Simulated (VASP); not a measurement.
# GaAs (P6_3mc) in VASP: band structure with LDA

Aim: the band structure of GaAs with LDA.

Everything below comes from runs of VASP 6.6.1. Logs are shortened: lines on timing, memory, paths and dates and some standing lists are left out, and cuts for length are marked.

## (1) Starting point

It takes space group P6_3mc (No. 186, hexagonal). Conventional cell: a = 3.954 Å, b = 3.954 Å, c = 6.520 Å, α = 90.00°, β = 90.00°, γ = 120.00°. Around Ga (site symmetry 3m) lie 4 As at 2.43 to 2.44 Å. As (site symmetry 3m) is surrounded by 4 Ga at 2.43 to 2.44 Å.

Measurements of this composition are mostly on another form, of space group No. 216.

## (2) Band structure, LDA

File POSCAR:

```
GaAs                                    
1.0
    3.9536922184     -0.0000000000      0.0000000000
   -1.9768461092      3.4239979063     -0.0000000000
    0.0000000000      0.0000000000      6.5198347210
  Ga              As            
     2     2
Direct
     0.3333333300000021    0.6666666699999979    0.0000435332289679
     0.6666666699999979    0.3333333300000021    0.5000435332289679
     0.3333333300000021    0.6666666699999979    0.3739564667710344
     0.6666666699999979    0.3333333300000021    0.8739564667710344
```

File INCAR.step1:

```
PREC     = Accurate       # precision mode
ENCUT    = 520            # plane-wave cutoff, eV
EDIFF    = 1E-7           # SCF threshold, eV
ISMEAR   = 0              # smearing method
SIGMA    = 0.02           # smearing width, eV
LREAL    = F              # projectors in reciprocal space
LASPH    = T              # aspherical terms in the spheres
NELM     = 60             # most SCF steps
ALGO     = Normal         # electronic algorithm
ISIF     = 2              # what is computed and relaxed
LWAVE    = F              # write WAVECAR
LCHARG   = T              # write CHGCAR
GGA      = CA             # functional
```

File KPOINTS.step1:

```
regular mesh
0
Gamma
  9 9 6
```

File INCAR.step2:

```
PREC     = Accurate       # precision mode
ENCUT    = 520            # plane-wave cutoff, eV
EDIFF    = 1E-7           # SCF threshold, eV
ISMEAR   = 0              # smearing method
SIGMA    = 0.05           # smearing width, eV
LREAL    = F              # projectors in reciprocal space
LASPH    = T              # aspherical terms in the spheres
NELM     = 60             # most SCF steps
ALGO     = Normal         # electronic algorithm
ISIF     = 2              # what is computed and relaxed
LWAVE    = F              # write WAVECAR
LCHARG   = F              # write CHGCAR
GGA      = CA             # functional
ICHARG   = 11             # starting density
```

File KPOINTS.step2:

```
path GMKGALHA,LM,KH
10
line-mode
reciprocal
 0.0000000000  0.0000000000  0.0000000000  G
 0.5000000000  0.0000000000  0.0000000000  M

 0.5000000000  0.0000000000  0.0000000000  M
 0.3333333333  0.3333333333  0.0000000000  K

 0.3333333333  0.3333333333  0.0000000000  K
 0.0000000000  0.0000000000  0.0000000000  G

 0.0000000000  0.0000000000  0.0000000000  G
 0.0000000000  0.0000000000  0.5000000000  A

 0.0000000000  0.0000000000  0.5000000000  A
 0.5000000000  0.0000000000  0.5000000000  L

 0.5000000000  0.0000000000  0.5000000000  L
 0.3333333333  0.3333333333  0.5000000000  H

 0.3333333333  0.3333333333  0.5000000000  H
 0.0000000000  0.0000000000  0.5000000000  A

 0.5000000000  0.0000000000  0.5000000000  L
 0.5000000000  0.0000000000  0.0000000000  M

 0.3333333333  0.3333333333  0.0000000000  K
 0.3333333333  0.3333333333  0.5000000000  H
```

Potentials or basis: VASP PAW LDA potentials, release 64 (Ga_d, As).

Launch:

```console
> cat potpaw_LDA.64/Ga_d/POTCAR potpaw_LDA.64/As/POTCAR > POTCAR
> cp INCAR.step1 INCAR
> cp KPOINTS.step1 KPOINTS
> mpirun -np 1 vasp_std > vasp.out
> cp INCAR.step2 INCAR
> cp KPOINTS.step2 KPOINTS
> mpirun -np 1 vasp_std > vasp.out
```

OUTCAR:

```text
PREC = Accurate
   ENCUT = 520
   EDIFF = 1E-7
   ISMEAR = 0
   LREAL = F
   LASPH = T
   NELM = 60
   ISIF = 2
   GGA = CA
   ICHARG = 11

 ion  position               nearest neighbor table
   1  0.333  0.667  0.000-   4 2.43   4 2.43   4 2.43   3 2.44
   2  0.667  0.333  0.500-   3 2.43   3 2.43   3 2.43   4 2.44
   3  0.333  0.667  0.374-   2 2.43   2 2.43   2 2.43   1 2.44
   4  0.667  0.333  0.874-   1 2.43   1 2.43   1 2.43   2 2.44

  LATTYP: Found a hexagonal cell.
 ALAT       =     3.9536922184
 C/A-ratio  =     1.6490496379

  Lattice vectors:

 A1 = (   3.9536922184,   0.0000000000,   0.0000000000)
 A2 = (  -1.9768461092,   3.4239979063,   0.0000000000)
 A3 = (   0.0000000000,   0.0000000000,   6.5198347210)

Analysis of symmetry for initial positions (statically):
=====================================================================
 Subroutine PRICEL returns:
 Original cell was already a primitive cell.

 Routine SETGRP: Setting up the symmetry group for a
 hexagonal supercell.

 Subroutine GETGRP returns: Found 12 space group operations
 (whereof  6 operations were pure point group operations)
 out of a pool of 24 trial point group operations.

The static configuration has the point symmetry C_3v.
 The point group associated with its full space group is C_6v.

Analysis of symmetry for dynamics (positions and initial velocities):
=====================================================================
 Subroutine PRICEL returns:
 Original cell was already a primitive cell.

 Routine SETGRP: Setting up the symmetry group for a
 hexagonal supercell.

 Subroutine GETGRP returns: Found 12 space group operations
 (whereof  6 operations were pure point group operations)
 out of a pool of 24 trial point group operations.

The dynamic configuration has the point symmetry C_3v.
 The point group associated with its full space group is C_6v.

 Subroutine INISYM returns: Found 12 space group operations
 (whereof  6 operations are pure point group operations),
 and found     1 'primitive' translations

----------------------------------------------------------------------------------------

                                     Primitive cell

  volume of cell :      88.2618

  direct lattice vectors                    reciprocal lattice vectors
     3.953692218  0.000000000  0.000000000     0.252928135  0.146028127  0.000000000
    -1.976846109  3.423997906  0.000000000     0.000000000  0.292056253  0.000000000
     0.000000000  0.000000000  6.519834721     0.000000000  0.000000000  0.153378121

  length of vectors
     3.953692218  3.953692224  6.519834721     0.292056254  0.292056253  0.153378121

  position of ions in fractional coordinates (direct lattice)
     0.333333330  0.666666670  0.000043533
     0.666666670  0.333333330  0.500043533
     0.333333330  0.666666670  0.373956467
     0.666666670  0.333333330  0.873956467

  ion indices of the primitive-cell ions
   primitive index   ion index
                 1           1
                 2           2
                 3           3
                 4           4

----------------------------------------------------------------------------------------

 KPOINTS: path GMKGALHA,LM,KH

Interpolating k-points between supplied coordinates.

 Line segments in fractional coordinates (reciprocal lattice):
    0.000000  0.000000  0.000000  ...  0.500000  0.000000  0.000000
    0.500000  0.000000  0.000000  ...  0.333333  0.333333  0.000000
    0.333333  0.333333  0.000000  ...  0.000000  0.000000  0.000000
    0.000000  0.000000  0.000000  ...  0.000000  0.000000  0.500000
    0.000000  0.000000  0.500000  ...  0.500000  0.000000  0.500000
    0.500000  0.000000  0.500000  ...  0.333333  0.333333  0.500000
    0.333333  0.333333  0.500000  ...  0.000000  0.000000  0.500000
    0.500000  0.000000  0.500000  ...  0.500000  0.000000  0.000000
    0.333333  0.333333  0.000000  ...  0.333333  0.333333  0.500000

 Generated    10 points on each line segment, for a total of     90 k-points:

 Following reciprocal coordinates:
            Coordinates               Weight
  0.000000  0.000000  0.000000      0.011111
  0.055556  0.000000  0.000000      0.011111
  0.111111  0.000000  0.000000      0.011111
  0.166667  0.000000  0.000000      0.011111
  0.222222  0.000000  0.000000      0.011111
  0.277778  0.000000  0.000000      0.011111
[... 16 lines left out ...]
  0.259259  0.259259  0.000000      0.011111
  0.222222  0.222222  0.000000      0.011111
 [... further k-points ...]
   k-points           NKPTS =     90   k-points in BZ     NKDIM =     90   number of bands    NBANDS=     22
   number of dos      NEDOS =    301   number of ions     NIONS =      4
   total plane-waves  NPLWV =  43200
   dimension x,y,z NGX =    30 NGY =   30 NGZ =   48
   dimension x,y,z NGXF=    60 NGYF=   60 NGZF=   96
   ions per type =               2   2
   NGX,Y,Z   is equivalent  to a cutoff of  12.61, 12.61, 12.24 a.u.
   NGXF,Y,Z  is equivalent  to a cutoff of  25.23, 25.23, 24.48 a.u.
 SYSTEM =  unknown system
   PREC   = accura    normal or accurate (medium, high low for compatibility)
   ISTART =      0    job   : 0-new  1-cont  2-samecut
   ICHARG =     11    charge: 1-file 2-atom 10-const
   ISPIN  =      1    spin polarized calculation?
   LNONCOLLINEAR =      F non collinear calculations
   LSORBIT =      F    spin-orbit coupling
   LASPH  =      T    aspherical Exc in radial PAW
   ENCUT  =  520.0 eV  38.22 Ry    6.18 a.u.   7.35  7.35 12.12*2*pi/ulx,y,z
   NELM   =     60;   NELMIN=  2; NELMDL=  0     # of ELM steps
   EDIFF  = 0.1E-06   stopping-criterion for ELM
   LREAL  =      F    real-space projection
   EDIFFG = 0.1E-05   stopping-criterion for IOM
   NSW    =      0    number of steps for IOM
   IBRION =     -1    ionic relax: 0-MD 1-quasi-New 2-CG
   NFREE  =      0    steps in history (QN), initial steepest desc. (CG)
   ISIF   =      2    stress and relaxation
   ISYM   =      2    0-nonsym 1-usesym 2-fastsym
   POTIM  = 0.5000    time-step for ionic-motion
   TEBEG  =    0.0;   TEEND  =   0.0 temperature during run
   PSTRESS=    0.0 pullay stress
   NELECT =      36.0000    total number of electrons
   NUPDOWN=      -1.0000    fix difference up-down
   EMIN   =  10.00;   EMAX   =-10.00  energy-range for DOS
   EFERMI =   0.00;   METHOD = LEGACY
   ISMEAR =     0;   SIGMA  =   0.05  broadening in eV -4-tet -1-fermi 0-gaus
   EFERMI_NEDOS =   21; number of points for ismear=-14 and -15
   IALGO  =     38    algorithm
   IMIX   =      4    mixing-type and parameters
     AMIX     =   0.40;   BMIX     =  1.00
     AMIX_MAG =   1.60;   BMIX_MAG =  1.00
  volume/ion in A,a.u.               =      22.07       148.91
  Fermi-wavevector in a.u.,A,eV,Ry     =   1.214091  2.294300 20.055229  1.474018
  Thomas-Fermi vector in A             =   2.349522
   LORBIT       =      0    0 simple, 1 ext, 2 COOP (PROOUT), +10 PAW based schemes
   GGA     = CA    functional components
   LHFCALC =     F    Hartree Fock is set to
   AEXX    =    0.0000 exact exchange contribution
   IVDW    =     0    specifies the selected vdW correction
   LEPSILON=     F    determine dielectric tensor
   LRPA    =     F    only Hartree local field effects (RPA)
 non-spin polarized calculation
 Gauss-broadening in eV      SIGMA  =   0.05
  energy-cutoff  :      520.00
  volume of cell :       88.26
 maximum number of plane-waves:      2416
 NGX is ok and might be reduce to    30

 number of electron      36.0000023 magnetization

 Free energy of the ion-electron system (eV)
  ---------------------------------------------------
  ext. energy  EPLUGINS =         0.00000000
  ---------------------------------------------------
  free energy    TOTEN  =       -17.64881065 eV

  energy without entropy =      -17.64881065  energy(sigma->0) =      -17.64881065

 E-fermi :   4.3470     XC(G=0): -10.0116

 val. band max:        4.1290596356   @ k =   0.0000   0.0000   0.0000
 cond. band min:       4.6432490627   @ k =   0.0000   0.0000   0.0000
 fundamental gap:      0.5141894270
 Fermi energy:         4.3469986469

 k-point     1 :       0.0000    0.0000    0.0000
  band No.  band energies     occupation
      1     -11.0360      2.00000
      2     -10.9522      2.00000
      3     -10.9484      2.00000
      4     -10.9484      2.00000
      5     -10.9350      2.00000
      6     -10.9350      2.00000
[... 14 lines left out ...]
     21       7.5448      0.00000
     22       7.5449      0.00000

 k-point     2 :       0.0556    0.0000    0.0000
  band No.  band energies     occupation
      1     -11.0370      2.00000
      2     -10.9523      2.00000
      3     -10.9506      2.00000
      4     -10.9476      2.00000
      5     -10.9340      2.00000
      6     -10.9340      2.00000
[... 14 lines left out ...]
     21       7.4664      0.00000
     22       7.6272      0.00000

 k-point     3 :       0.1111    0.0000    0.0000
  band No.  band energies     occupation
      1     -11.0399      2.00000
      2     -10.9607      2.00000
      3     -10.9489      2.00000
      4     -10.9454      2.00000
      5     -10.9313      2.00000
      6     -10.9311      2.00000
[... 14 lines left out ...]
     21       7.4055      0.00000
     22       7.8513      0.00000

 k-point     4 :       0.1667    0.0000    0.0000
  band No.  band energies     occupation
      1     -11.0443      2.00000
      2     -10.9736      2.00000
      3     -10.9457      2.00000
      4     -10.9422      2.00000
      5     -10.9269      2.00000
      6     -10.9268      2.00000
[... 14 lines left out ...]
     21       7.7145      0.00000
     22       8.1481      0.00000

 k-point     5 :       0.2222    0.0000    0.0000
  band No.  band energies     occupation
      1     -11.0496      2.00000
      2     -10.9886      2.00000
      3     -10.9419      2.00000
      4     -10.9385      2.00000
      5     -10.9217      2.00000
      6     -10.9216      2.00000
[... 417 lines left out ...]
 k-point    22 :       0.2963    0.2963    0.0000
  band No.  band energies     occupation
      1     -11.0571      2.00000
      2     -11.0468      2.00000
      3     -10.9356      2.00000
      4     -10.9165      2.00000
      5     -10.9089      2.00000
      6     -10.9081      2.00000
[... 14 lines left out ...]
     21       8.9017      0.00000
     22       9.8081      0.00000

 k-point    23 :       0.2593    0.2593    0.0000
  band No.  band energies     occupation
      1     -11.0598      2.00000
      2     -11.0390      2.00000
      3     -10.9350      2.00000
      4     -10.9218      2.00000
      5     -10.9085      2.00000
      6     -10.9085      2.00000
[... 14 lines left out ...]
     21       8.5269      0.00000
     22       9.0632      0.00000

 k-point    24 :       0.2222    0.2222    0.0000
  band No.  band energies     occupation
      1     -11.0599      2.00000
      2     -11.0282      2.00000
      3     -10.9347      2.00000
      4     -10.9274      2.00000
      5     -10.9103      2.00000
      6     -10.9101      2.00000
[... 14 lines left out ...]
     21       8.0967      0.00000
     22       8.4171      0.00000

 [... further k-points ...]
[... 5 lines left out ...]
  --------------------------------------------------------------------------------------
  -------------------------------------------------------------------------------------
  Total        2.4538208      2.4538208     -0.0347782      0.0000000      0.0000000      0.0000000
  in kB       44.5431059     44.5431061     -0.6313132      0.0000000      0.0000000      0.0000000
  external PRESSURE =      29.4849663 kB  Pullay stress =       0.0000000 kB

 VOLUME and BASIS-vectors are now :
 -----------------------------------------------------------------------------
  energy-cutoff  :      520.00
  volume of cell :       88.26
      direct lattice vectors                 reciprocal lattice vectors
     3.953692218  0.000000000  0.000000000     0.252928135  0.146028127  0.000000000
    -1.976846109  3.423997906  0.000000000     0.000000000  0.292056253  0.000000000
     0.000000000  0.000000000  6.519834721     0.000000000  0.000000000  0.153378121

 POSITION                                       TOTAL-FORCE (eV/Angst)
 -----------------------------------------------------------------------------------
     -0.00000      2.28267      0.00028        -0.000000      0.000000      0.222091
      1.97685      1.14133      3.26020         0.000000     -0.000000      0.222091
     -0.00000      2.28267      2.43813         0.000000      0.000000     -0.222091
      1.97685      1.14133      5.69805         0.000000      0.000000     -0.222091
 -----------------------------------------------------------------------------------
    total drift:                               -0.000009      0.000005     -0.055527

  FREE ENERGIE OF THE ION-ELECTRON SYSTEM (eV)
  ---------------------------------------------------
  free  energy   TOTEN  =       -17.6488106533 eV

  energy  without entropy=      -17.6488106533  energy(sigma->0) =      -17.64881065
```

Run time: 4.3 min. Hardware: 1 thread of AMD EPYC 7R43 (Zen 3), shared host; peak memory 0.24 GiB.

Results:

```
Band gap on the k mesh  : 0.51 eV, direct
Band gap along the path : 0.51 eV, direct
```

Levels at the corners of the path, in eV from the valence-band top:
```
point  band 16  band 17  band 18  band 19  band 20  band 21
    Γ    -0.20     0.00     0.00     0.51     0.64     3.42
    M    -2.84    -2.56    -1.28     1.18     2.27     3.69
    M    -2.84    -2.56    -1.28     1.18     2.27     3.69
    K    -3.22    -3.22    -2.96     2.02     4.79     4.79
    K    -3.22    -3.22    -2.96     2.02     4.79     4.79
    Γ    -0.20     0.00     0.00     0.51     0.64     3.42
    Γ    -0.20     0.00     0.00     0.51     0.64     3.42
    A    -0.75    -0.75    -0.75     1.40     1.40     4.26
    A    -0.75    -0.75    -0.75     1.40     1.40     4.26
    L    -2.31    -2.19    -2.19     1.18     1.18     2.81
    L    -2.31    -2.19    -2.19     1.18     1.18     2.81
    H    -4.04    -1.83    -1.83     1.98     1.98     4.61
    H    -4.04    -1.83    -1.83     1.98     1.98     4.61
    A    -0.75    -0.75    -0.75     1.40     1.40     4.26
    L    -2.31    -2.19    -2.19     1.18     1.18     2.81
    M    -2.84    -2.56    -1.28     1.18     2.27     3.69
    K    -3.22    -3.22    -2.96     2.02     4.79     4.79
    H    -4.04    -1.83    -1.83     1.98     1.98     4.61
```

Caveat: the log is that of the step along the path at fixed density, whose energy, stress, charges and moments have no meaning. As with any semilocal functional, this LDA gap is likely too small.
